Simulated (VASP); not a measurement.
**Tl: equation of state with PBE**

Crystal: Tl.

```xyz
2
Lattice="3.4560 0.0000 0.0000 -1.7280 2.9930 0.0000 0.0000 0.0000 5.5250" Properties=species:S:1:pos:R:3 pbc="T T T"
Tl    1.7280    0.9977    4.1438
Tl    0.0000    1.9953    1.3813
```

```yaml
Program: VASP 6.6.1
Task: equation of state
Functional: PBE
Potentials_or_basis: VASP PAW PBE potentials, release 64 (Tl_d)
Cutoff: 520 eV
k_mesh: 9 × 9 × 5
Occupations: fermi-dirac, width 0.05 eV
Spin: no spin polarisation
Further_INCAR_settings: ALGO = Normal; EDIFF = 1e-07; NBANDS = 20
```

```
Equilibrium volume                        : 31.59 Å³/atom (rough: see the caveat)
Bulk modulus at fixed shape and positions : 26 GPa (rough)
```

Energy against volume, from the lowest point:
```csv
volume (Å³/atom),energy (meV/atom)
26.860,77.11
27.432,55.76
28.003,38.32
28.575,24.40
29.146,13.60
29.718,5.55
30.289,0.00
```

All runs of the series together: 2 min on 1 thread of AMD EPYC 9R45 (Zen 5), on a shared host.

Caveat: the minimum lies near or beyond the end of the volumes run; the cell was scaled at fixed shape and fractional positions, which overstates the stiffness of a crystal with free parameters, most of all of layers and chains. Spin-orbit coupling is left out, which matters for the levels of Tl.
